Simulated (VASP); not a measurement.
Set up this calculation in VASP 6.6.1, as the native input.

```yaml
Task: electric field gradients
Functional: PBE
Potentials_or_basis: VASP PAW PBE potentials, release 64 (W_sv, O)
Cutoff: 520 eV
k_mesh: 3 × 3 × 6
Occupations: fermi-dirac, width 0.02 eV
Spin: no spin polarisation
Dipole_correction: no
Further_INCAR_settings: LREAL = Auto; ALGO = Fast; EDIFF = 1e-08; NBANDS = 78
```

The structure of WO3 lies in POSCAR:

```
WO3
1.0
    7.7185530000      0.0000000000      0.0000000000
    0.0000000000      7.7185530000      0.0000000000
    0.0000000000      0.0000000000      3.8825600000
W O
4 12
Direct
    0.7396680000      0.2396680000      0.0305140000
    0.2603320000      0.7603320000      0.0305140000
    0.2396680000      0.2603320000      0.9694860000
    0.7603320000      0.7396680000      0.9694860000
    0.7475320000      0.2475320000      0.5069310000
    0.7524680000      0.7475320000      0.4930690000
    0.2524680000      0.7524680000      0.5069310000
    0.2475320000      0.2524680000      0.4930690000
    0.5030410000      0.7504170000      0.0007730000
    0.0030410000      0.7495830000      0.9992270000
    0.7504170000      0.4969590000      0.9992270000
    0.4969590000      0.2495830000      0.0007730000
    0.2495830000      0.5030410000      0.9992270000
    0.7495830000      0.9969590000      0.0007730000
    0.2504170000      0.0030410000      0.0007730000
    0.9969590000      0.2504170000      0.9992270000
```

The cell comes from a database or a generator and needn't be the stable form of this composition.

One way to write it, as run:

INCAR

```
SYSTEM = WO3
PREC     = Accurate       ! precision mode
ENCUT    = 520            ! plane-wave cutoff, eV
EDIFF    = 1E-8           ! SCF threshold, eV
ISMEAR   = -1             ! smearing method
SIGMA    = 0.02           ! smearing width, eV
LREAL    = Auto         
LASPH    = .TRUE.         ! aspherical terms in the spheres
NELM     = 100            ! most SCF steps
ALGO     = Fast           ! electronic algorithm
ISIF     = 2              ! what is computed and relaxed
LWAVE    = .FALSE.        ! write WAVECAR
LCHARG   = .FALSE.        ! write CHGCAR
GGA      = PE             ! functional
LEFG     = .TRUE.       
NBANDS   = 78             ! bands
```

KPOINTS

```
Automatic mesh
0
G
  3 3 6
  0 0 0
```

Potentials or basis: VASP PAW PBE potentials, release 64 (W_sv, O).

Command:

```sh
$ cat potpaw_PBE.64/W_sv/POTCAR potpaw_PBE.64/O/POTCAR > POTCAR
$ mpirun -np 1 vasp_std > vasp.out
```

Results of the run:

The pressure is -4.6 GPa. The largest force is 0.894 eV/Å and the band gap on the k mesh is 0.78 eV, indirect (least direct gap 0.79 eV).

Caveat: spin-orbit coupling is left out, which moves the levels of the heavy elements; an odd mesh through Γ misses points on the zone boundary, where band edges often lie.

Run time: 5.3 min on 1 thread of Intel(R) Xeon(R) Platinum 8375C CPU @ 2.90GHz (Ice Lake) (shared host), peak memory 0.4 GiB.
